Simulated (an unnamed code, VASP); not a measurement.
## Cross-check of PbSe between VASP and the unnamed code

One calculation is typed for both programs; each brings its own data sets and cutoff. How far apart do they land? The cell is taken from a series of VASP runs on this material, whose earlier steps may have relaxed, scaled or displaced it; both programs get it as it stands.

Method: plane waves, with VASP 6.6.1 beside it; band structure at PBEsol, band structure at PBEsol, spin-orbit coupling and single point at PBEsol, spin-orbit coupling, in the unnamed code.

**1. The structure**

Symmetry: Fm-3m, No. 225, cubic system. Conventional cell: a = 6.121 Å, b = 6.121 Å, c = 6.121 Å, α = 90.00°, β = 90.00°, γ = 90.00°. Nearest to Pb lie 6 Se at 3.06 Å. Nearest to Se lie 6 Pb at 3.06 Å. Farther neighbours and most contacts between anions are not listed.

**2. The unnamed code: band structure, PBEsol**

The unnamed code runs on its default PAW (the set named soft_2) files.

Levels along a path test the potential and the projectors away from the mesh points.

Contents of input.yaml:

```yaml
crystal:
  lattice:
    - [0.0, 3.06065, 3.06065]
    - [3.06065, 0.0, 3.06065]
    - [3.06065, 3.06065, 0.0]
  atoms:
    - { symbol: Pb, position: [0.0, 0.0, 0.0] }
    - { symbol: Se, position: [0.5, 0.5, 0.5] }
hamiltonian:
  xc: pbesol
  pseudopotentials: { kind: paw }
kpoints:
  mp_grid: { grid: [12, 12, 12] }
  band_path:
    path:
      - [0.0, 0.0, 0.0]
      - [0.17391, 0.0, 0.17391]
      - [0.34783, 0.0, 0.34783]
      - [0.5, 0.0, 0.5]
      - [0.5, 0.08696, 0.58696]
      - [0.5, 0.18478, 0.68478]
      - [0.49457, 0.25543, 0.75]
      - [0.45109, 0.29891, 0.75]
      - [0.40761, 0.34239, 0.75]
      - [0.34239, 0.34239, 0.68478]
      - [0.21196, 0.21196, 0.42391]
      - [0.08152, 0.08152, 0.16304]
      - [0.04348, 0.04348, 0.04348]
      - [0.23913, 0.23913, 0.23913]
      - [0.41304, 0.41304, 0.41304]
      - [0.5, 0.5, 0.5]
      - [0.5163, 0.46739, 0.5163]
      - [0.55978, 0.38043, 0.55978]
      - [0.6087, 0.28261, 0.6087]
      - [0.60326, 0.25, 0.64674]
      - [0.55978, 0.25, 0.69022]
      - [0.5163, 0.25, 0.7337]
      - [0.5, 0.30435, 0.69565]
      - [0.5, 0.3913, 0.6087]
      - [0.5, 0.47826, 0.52174]
      - [0.47283, 0.47283, 0.55435]
      - [0.42391, 0.42391, 0.65217]
      - [0.38043, 0.38043, 0.73913]
      - [0.59239, 0.18478, 0.59239]
      - [0.54891, 0.09783, 0.54891]
      - [0.5, 0.0, 0.5]
    npoints: 1
scf:
  occupations: { method: gaussian, width: 0.02 }
  n_extra_bands: 7
output:
  forces: true
  stress: true
  eigenvalues: true
```

Run with:

```console
> dft run input.yaml --threads 2 --pin off --max-ram 4608MiB --backend cpu --events-out ev --progress --plain --runs-dir out
```

Numbers of over 12 decimals in the logs are rounded to 6 here.

Log:

```text
scf.n_extra_bands = 7 over 15 filled bands (N_el = 30.0): the run solves 22 bands
Engine: dft, aarch64-unknown-linux-gnu
Pseudopotentials: kind: paw
Pseudopotential: Pb, paw, valence charge 14, recommended cutoff 420 eV (normal), Pb.paw
Pseudopotential: Se, paw, valence charge 16, recommended cutoff 420 eV (normal), Se.paw
Functional definition: PBEsol
  exchange = pbesol_x
  correlation = pbesol_c
Crystal: 2 atoms, lattice volume = 57.342 Å³
Basis set: ecut = 420 eV, 1139 PW (Γ), exchange–correlation on 60×60×60 points (8 copies of the dense FFT grid, shifted against one another)
Bands: 22, of which v1, the nominal top of the filled ones, is band 15 counted from 1 (14 counted from 0)
Symmetry: 48 space group operations
Space group: Fm-3m (ITA 225), of the structure as read, at distance tolerance 3.9e-5 Å
k-points: 72 of 1728
Non-local potential: Pb, projectors of the file, l = 0: 2, l = 1: 2, l = 2: 2, l = 3: 2
Non-local potential: Se, projectors of the file, l = 0: 2, l = 1: 2, l = 2: 3, l = 3: 1
PAW form: soft (Blöchl's): semilocal exchange-correlation on the pseudo side does not see the compensation charge
PAW frozen core: Pb, regenerated for the run's functional, and the local potential with it (the file was generated under x = pbe(κ = 0.804, μ = 0.219515), c = pbe(β = 0.066725))
PAW frozen core: Se, regenerated for the run's functional, and the local potential with it (the file was generated under x = pbe(κ = 0.804, μ = 0.219515), c = pbe(β = 0.066725))
PAW one-centre angular grid: Pb, 590 points (default); XC on 64 Gauss nodes
PAW one-centre angular grid: Se, 590 points (default); XC on 64 Gauss nodes
Initial density: superposition of atomic densities (neutral atoms: chi_scale 0, normalization atom), corrected by the library's trained network
Initial wavefunctions: pseudopotential atomic-orbital guess
Functional: x = pbesol(κ = 0.804, μ = 0.123457), c = pbesol(β = 0.046)
SCF iter   1: F=—  HF=-17180.216736 eV  |F-HF|=—  |Δ(HF+E_count)|=         —  Δρ=2.34e-3  dr2=5.94e-3  ethr=1.77e-3  ⟨swp⟩=6.3  Hψ=7785  notcnv=0  defer=1
preconditioner: auto → none  [insulator: Δε(μ)=0.169 eV  Ē_g=17.758 eV  σ=0.020 eV  W_gap=1.00  n_scr=14 (ndim 8)  ℏωp=21.9 eV  f_vac=0.019  D(μ)=0.00/eV (n_scr^D=0)  ε∞_Penn≈2.5]
SCF iter   2: F=—  HF=-17180.214269 eV  |F-HF|=—  |Δ(HF+E_count)|=   2.47e-3  Δρ=1.11e-3  dr2=8.34e-4  ethr=1.98e-5  ⟨swp⟩=2.1  Hψ=2860  notcnv=0  defer=169
SCF iter   3: F=—  HF=-17180.214018 eV  |F-HF|=—  |Δ(HF+E_count)|=   2.50e-4  Δρ=3.46e-4  dr2=5.06e-5  ethr=2.78e-6  ⟨swp⟩=2.8  Hψ=2719  notcnv=0  defer=169
SCF iter   4: F=—  HF=-17180.214029 eV  |F-HF|=—  |Δ(HF+E_count)|=   1.10e-5  Δρ=1.15e-4  dr2=3.64e-6  ethr=1.69e-7  ⟨swp⟩=2.8  Hψ=2489  notcnv=0  defer=169
SCF iter   5: F=—  HF=-17180.214032 eV  |F-HF|=—  |Δ(HF+E_count)|=   2.72e-6  Δρ=2.92e-5  dr2=4.58e-7  ethr=1.21e-8  ⟨swp⟩=2.0  Hψ=2494  notcnv=0  defer=169
SCF iter   6: F=-17180.214032 eV  HF=-17180.214032 eV  |F-HF|=3.25e-8  |Δ(HF+E_count)|=   3.64e-7  Δρ=6.55e-6  dr2=2.37e-8  ethr=3.33e-10  ⟨swp⟩=9.0  Hψ=7898  notcnv=0
SCF 1 converged in 6 iterations: F = -17180.214032 eV  dr2 = 2.37e-8
  greatest PAW one-centre occupation: 1.000 electrons in one spin orbital (limit 2), on the Se atom at site 1 (counted from 0), in its partial waves of l = 2
NSCF: frozen V_eff on 31 k-points
SCF converged after 6 iterations
Free energy (F): -17180.214032 eV
Harris-Foulkes:  -17180.214032 eV  (|F-HF|=3.25e-8)
Internal energy: -17180.214032 eV  (E = F + TS)
E sigma→0 (E₀):  -17180.214032 eV
Fermi energy:    8.970737 eV
--- Per-component energies (eV) ---
  E_band       = -429.795923
  E_kinetic    = 405.949785
  E_local      = -3531.323098  (includes V_loc(G=0)·N_el)
  E_nonlocal   = -240.725820
  E_hartree    = 1640.781537
  E_xc         = -322.857729
  E_vxc        = -231.321269  (∫ρ·V_xc dr)
  E_paw        = -12121.401507  (= ΣΔE_a)
  E_vpaw       = -113.946656  (= ΣTr[D̂ρ^β])
  E_aug_tail   = -0.000508  (compensation charges beyond the density's cutoff)
  E_ewald      = -3011.707258
  E_core_change = 1.070567  (= ΣΔE_core)
  E_smearing   = -0.000000  (= −TS)
  E_closure    = 0.000000  (closes the sum)
  Σ components = -17180.214032   (vs F -17180.214032, Δ=0.00e0)
--- Forces (eV/Å), atoms counted from 1 ---
  atom   1  Pb    -0.00000000     0.00000000    -0.00000000
  atom   2  Se     0.00000000    -0.00000000    -0.00000000
  max |Σ_I F_I| component: 1.61e-30 eV/Å
--- Stress (GPa, compression-positive) ---
       -0.471343       0.000000       0.000000
        0.000000      -0.471343       0.000000
        0.000000      -0.000000      -0.471343
  P = ⅓ Tr σ = -0.4713 GPa (-4.713 kbar)
--- Band table (eV; the first three rows and the last of 72) ---
  k-point 0: bands = [... 11 lower, 2.5438, 6.9968, 6.9968, 6.9968, 13.5477, 13.5477, 13.5477, 15.3231, ... 3 higher]
  k-point 1: bands = [... 11 lower, 2.3603, 7.0150, 7.0150, 7.1263, 12.9690, 13.2071, 13.2071, 15.1889, ... 3 higher]
  k-point 2: bands = [... 11 lower, 1.8888, 7.0696, 7.0696, 7.4406, 11.9419, 12.4936, 12.4936, 15.0832, ... 3 higher]
  k-point 71: bands = [... 11 lower, 0.8383, 4.6097, 4.6097, 8.0863, 10.7066, 13.7593, 13.7593, 16.5365, ... 3 higher]
```

Run time: 2.6 s. Hardware: 2 threads of Arm Neoverse V2, shared host; peak memory 0.37 GiB.

The column dr2 measures how far the density is from self-consistency, as an energy; F and HF (Harris–Foulkes) agree once it is small.

**3. VASP: band structure, PBEsol**

The same cell, functional, mesh and smearing now go to VASP, with its own data sets and cutoff.

Lines of VASP's logs that name or quote its potential files are left out.

Contents of INCAR:

```
SYSTEM = PbSe
PREC = Accurate
ENCUT = 400
EDIFF = 1E-06
NELM = 100
ISMEAR = 0
SIGMA = 0.02
LREAL = .FALSE.
ALGO = Normal
GGA = PS
NBANDS = 22
LORBIT = 11
LWAVE = .FALSE.
LCHARG = .FALSE.
KPAR = 4
ISIF = 2
```

Contents of POSCAR:

```
PbSe
1.0
    0.0000000000      3.0606500000      3.0606500000
    3.0606500000      0.0000000000      3.0606500000
    3.0606500000      3.0606500000      0.0000000000
Pb Se
1 1
Direct
    0.0000000000      0.0000000000      0.0000000000
    0.5000000000      0.5000000000      0.5000000000
```

Contents of KPOINTS:

```
Automatic mesh
0
Gamma
12 12 12
0 0 0
```

Contents of KPOINTS_OPT:

```
Line mode
24
Line-mode
Reciprocal
  0.00000000   0.00000000   0.00000000 GAMMA
  0.50000000   0.00000000   0.50000000 X

  0.50000000   0.00000000   0.50000000 X
  0.50000000   0.25000000   0.75000000 W

  0.50000000   0.25000000   0.75000000 W
  0.37500000   0.37500000   0.75000000 K

  0.37500000   0.37500000   0.75000000 K
  0.00000000   0.00000000   0.00000000 GAMMA

  0.00000000   0.00000000   0.00000000 GAMMA
  0.50000000   0.50000000   0.50000000 L

  0.50000000   0.50000000   0.50000000 L
  0.62500000   0.25000000   0.62500000 U

  0.62500000   0.25000000   0.62500000 U
  0.50000000   0.25000000   0.75000000 W

  0.50000000   0.25000000   0.75000000 W
  0.50000000   0.50000000   0.50000000 L

  0.50000000   0.50000000   0.50000000 L
  0.37500000   0.37500000   0.75000000 K

  0.62500000   0.25000000   0.62500000 U
  0.50000000   0.00000000   0.50000000 X
```

The projector-augmented-wave data sets are Pb_d and Se (PBE family, release 64).

Run with:

```console
> mpirun -np 4 vasp_std
```

Log:

```text
[banner, memory and clock lines left out]
running    4 mpi-ranks, on    1 nodes
 distrk:  each k-point on    1 cores,    4 groups
 distr:  one band on    1 cores,    1 groups

 POSCAR found type information on POSCAR PbSe
 POSCAR found :  2 types and       2 ions
|                                                                             |
|               ----> ADVICE to this user running VASP <----                  |
|                                                                             |
|     You enforced a specific xc type in the INCAR file but a different       |
|     [... a line on the potential file left out ...]
|     I HOPE YOU KNOW WHAT YOU ARE DOING!                                     |
|                                                                             |

 LDA part: xc-table for (Slater+PW92), standard interpolation
 POSCAR, INCAR and KPOINTS ok, starting setup
 FFT: planning ... GRIDC
 FFT: planning ... GRID_SOFT
 FFT: planning ... GRID
 WAVECAR not read
 entering main loop
       N       E                     dE             d eps       ncg     rms          rms(c)
DAV:   1     0.154901541964E+03    0.15490E+03   -0.77488E+03  3218   0.765E+02
DAV:   2     0.286360720191E+01   -0.15204E+03   -0.14316E+03  3398   0.247E+02
DAV:   3    -0.889020158132E+01   -0.11754E+02   -0.11661E+02  3990   0.735E+01
DAV:   4    -0.917220127617E+01   -0.28200E+00   -0.28185E+00  3748   0.117E+01
DAV:   5    -0.918180791512E+01   -0.96066E-02   -0.96062E-02  4474   0.222E+00    0.266E+00
DAV:   6    -0.892223517173E+01    0.25957E+00   -0.50076E-01  5038   0.449E+00    0.152E+00
DAV:   7    -0.891504486072E+01    0.71903E-02   -0.92424E-02  3986   0.123E+00    0.789E-01
DAV:   8    -0.891565251314E+01   -0.60765E-03   -0.88027E-03  4030   0.807E-01    0.107E-01
DAV:   9    -0.891534799271E+01    0.30452E-03   -0.18953E-03  4874   0.324E-01    0.487E-02
DAV:  10    -0.891535941928E+01   -0.11427E-04   -0.16468E-04  3724   0.606E-02    0.176E-02
DAV:  11    -0.891536142718E+01   -0.20079E-05   -0.25228E-05  4430   0.396E-02    0.961E-03
DAV:  12    -0.891536111112E+01    0.31606E-06   -0.10949E-06  3034   0.900E-03
   1 F= -.89153611E+01 E0= -.89153611E+01  d E =-.270132E-14
 Start KPOINTS_OPT (optional k-point list driver)
k-point batch [1-72\240]
       N       E                     dE             ncg
DAV:   1     0.277675709007E+04   -0.33415E+05     3196
DAV:   2    -0.834169243598E+04   -0.11118E+05     3432
DAV:   3    -0.918812280575E+04   -0.84643E+03     4006
DAV:   4    -0.920849678638E+04   -0.20374E+02     3784
DAV:   5    -0.920924004318E+04   -0.74326E+00     4516
DAV:   6    -0.920926566928E+04   -0.25626E-01     4204
DAV:   7    -0.920926601383E+04   -0.34455E-03     4626
DAV:   8    -0.920926601718E+04   -0.33453E-05     3204
DAV:   9    -0.920926601770E+04   -0.51883E-06     2738
[...]
k-point batch [217-240\240]
       N       E                     dE             ncg
DAV:   1     0.265774075492E+05   -0.13643E+05     1062
DAV:   2     0.229422145350E+05   -0.36352E+04     1164
DAV:   3     0.226677858750E+05   -0.27443E+03     1370
DAV:   4     0.226612784637E+05   -0.65074E+01     1274
DAV:   5     0.226610577449E+05   -0.22072E+00     1456
DAV:   6     0.226610465802E+05   -0.11165E-01     1408
DAV:   7     0.226610463194E+05   -0.26080E-03     1532
DAV:   8     0.226610463181E+05   -0.13915E-05     1080
DAV:   9     0.226610463178E+05   -0.21889E-06      914
```

Parts of OUTCAR (step 3):

```text
ion  position               nearest neighbor table
   1  0.000  0.000  0.000-   2 3.06   2 3.06   2 3.06   2 3.06   2 3.06   2 3.06
   2  0.500  0.500  0.500-   1 3.06   1 3.06   1 3.06   1 3.06   1 3.06   1 3.06

  LATTYP: Found a face centered cubic cell.
 ALAT       =     6.1213000000

 Subroutine GETGRP returns: Found 48 space group operations
 (whereof 48 operations were pure point group operations)

The static configuration has the point symmetry O_h .

 Found     72 irreducible k-points:

   k-points           NKPTS =     72   k-points in BZ     NKDIM =     72   number of bands    NBANDS=     22

   dimension x,y,z NGX =    28 NGY =   28 NGZ =   28
   dimension x,y,z NGXF=    56 NGYF=   56 NGZF=   56

   ENCUT  =  400.0 eV  29.40 Ry    5.42 a.u.   7.06  7.06  7.06*2*pi/ulx,y,z

   NELECT =      20.0000    total number of electrons

 k-points in reciprocal lattice and weights: Automatic mesh
   0.00000000  0.00000000  0.00000000       0.001
   0.08333333  0.00000000  0.00000000       0.005
   0.16666667  0.00000000  0.00000000       0.005
   0.25000000  0.00000000  0.00000000       0.005
   0.33333333  0.00000000  0.00000000       0.005
   0.41666667  0.00000000  0.00000000       0.005
   0.50000000  0.00000000  0.00000000       0.002
   0.08333333  0.08333333  0.00000000       0.003
   0.16666667  0.08333333  0.00000000       0.014
[...]
-0.33333333  0.50000000  0.16666667       0.007
  -0.25000000  0.50000000  0.25000000       0.003

 average (electrostatic) potential at core
       1 -92.1338       2 -52.8834

 E-fermi :   5.0171

 k-point     1 :       0.0000    0.0000    0.0000
  band No.  band energies     occupation
    ...
      6      -8.6948      2.00000
      7      -1.4203      2.00000
      8       3.0414      2.00000
      9       3.0414      2.00000
     10       3.0414      2.00000
     11       9.5881      0.00000
     12       9.5881      0.00000
     13       9.5881      0.00000
     14      11.3593      0.00000
     15      11.3593      0.00000
    ...

 k-point     2 :       0.0833    0.0000    0.0000
  band No.  band energies     occupation
    ...
      6      -8.6413      2.00000
      7      -1.6039      2.00000
      8       3.0596      2.00000
      9       3.0596      2.00000
     10       3.1706      2.00000
     11       9.0095      0.00000
     12       9.2472      0.00000
     13       9.2472      0.00000
     14      11.2273      0.00000
     15      11.5234      0.00000
    ...

 k-point     3 :       0.1667    0.0000    0.0000
  band No.  band energies     occupation
    ...
      6      -8.4861      2.00000
      7      -2.0758      2.00000
      8       3.1142      2.00000
      9       3.1142      2.00000
     10       3.4842      2.00000
     11       7.9827      0.00000
     12       8.5332      0.00000
     13       8.5332      0.00000
     14      11.1232      0.00000
     15      11.9414      0.00000
    ...

  Total       -0.1778302     -0.1778302     -0.1778302      0.0000000      0.0000000     -0.0000000
  in kB       -4.9687252     -4.9687252     -4.9687252      0.0000000      0.0000000     -0.0000000
  external PRESSURE =      -4.9687252 kB  Pullay stress =       0.0000000 kB

  energy-cutoff  :      400.00
  volume of cell :       57.34
      direct lattice vectors                 reciprocal lattice vectors
     0.000000000  3.060650000  3.060650000    -0.163363991  0.163363991  0.163363991
     3.060650000  0.000000000  3.060650000     0.163363991 -0.163363991  0.163363991
     3.060650000  3.060650000  0.000000000     0.163363991  0.163363991 -0.163363991

 POSITION                                       TOTAL-FORCE (eV/Angst)
 -----------------------------------------------------------------------------------
      0.00000      0.00000      0.00000        -0.000000     -0.000000      0.000000
      3.06065      3.06065      3.06065         0.000000      0.000000     -0.000000
 -----------------------------------------------------------------------------------
    total drift:                               -0.000000      0.000000      0.000000

  FREE ENERGIE OF THE ION-ELECTRON SYSTEM (eV)
  ---------------------------------------------------
  free  energy   TOTEN  =        -8.9153611111 eV

  energy  without entropy=       -8.9153611111  energy(sigma->0) =       -8.91536111

 total charge
# of ion       s       p       d       tot
------------------------------------------
    1        1.464   0.541   9.838  11.843
    2        1.469   2.314   0.018   3.801
--------------------------------------------------
tot          2.933   2.856   9.856  15.644

[... 3 further parts left out ...]
```

The PAW data sets were made with PBE, which is usual practice but a small mismatch for other functionals.

**4. Side by side**

Known differences besides the potentials themselves: the data sets hold 30 valence electrons in the unnamed code (default PAW (the set named soft_2) files) and 20 in VASP; the cutoff is 420 eV in the unnamed code and 400 eV in VASP; the unnamed code makes its cores anew for this functional, VASP keeps those of its PBE data sets; VASP leaves aspherical gradient terms in its spheres out (LASPH is not set), the unnamed code keeps them. Total energies have different zeros and are not compared.

Compared:

| quantity | unnamed code | VASP | difference |
| --- | --- | --- | --- |
| pressure (GPa) | -0.47 | -0.50 | +0.03 |
| gap over the path points (eV) | 0.199 | 0.202 | -0.003 |

Levels at points of the path, from each program's valence-band top (eV; 4 filled, then empty):

| k (reciprocal lattice) | unnamed code | VASP |
| --- | --- | --- |
| 0.000 0.000 0.000 | -6.33 -1.87 -1.87 -1.87 4.68 4.68 4.68 | -6.33 -1.87 -1.87 -1.87 4.68 4.68 4.68 |
| 0.174 0.000 0.174 | -7.05 -2.29 -2.29 -0.82 1.90 4.54 4.54 | -7.05 -2.28 -2.28 -0.82 1.90 4.54 4.54 |
| 0.348 0.000 0.348 | -7.58 -3.45 -2.99 -2.99 3.90 4.17 5.14 | -7.58 -3.45 -2.99 -2.99 3.90 4.17 5.15 |
| 0.500 0.000 0.500 | -7.40 -5.02 -3.25 -3.25 3.58 5.58 5.58 | -7.41 -5.02 -3.25 -3.25 3.58 5.58 5.58 |
| 0.500 0.087 0.587 | -7.60 -4.92 -3.42 -2.73 3.81 4.58 5.83 | -7.61 -4.92 -3.42 -2.73 3.81 4.58 5.83 |
| 0.500 0.185 0.685 | -7.95 -4.59 -3.90 -1.37 2.56 4.42 5.33 | -7.96 -4.58 -3.90 -1.37 2.56 4.43 5.33 |
| 0.495 0.255 0.750 | -8.03 -4.29 -4.23 -0.79 1.84 4.85 4.93 | -8.04 -4.29 -4.23 -0.79 1.84 4.85 4.93 |
| 0.451 0.299 0.750 | -8.04 -4.48 -3.82 -1.19 2.25 4.50 5.19 | -8.05 -4.48 -3.82 -1.19 2.26 4.51 5.20 |
| 0.408 0.342 0.750 | -8.05 -4.59 -3.18 -1.94 3.00 4.17 5.35 | -8.06 -4.59 -3.18 -1.94 3.00 4.17 5.36 |
| 0.342 0.342 0.685 | -8.24 -4.38 -2.46 -2.03 2.80 3.39 5.11 | -8.25 -4.38 -2.46 -2.03 2.81 3.40 5.12 |

Among the levels compared at these points, filled levels agree within 12 meV and empty ones within 7 meV. The unnamed code's pressure holds a Pulay correction of 0.02 GPa; VASP's holds none.

(Part 1 of 2 ends here.)

[Lines on the potential files, build, host, timing and source positions are cut from VASP's logs without a mark.]

[Logs are printed without paths, hosts, clocks, repeated set-up lines and the standing remarks that a program may print on its own settings, such as how far it seeks lower states.]

[Hosts, paths, dates, database ids (printed as entryN), source tags and the programs' standing remarks are cut or masked in the printed files.]
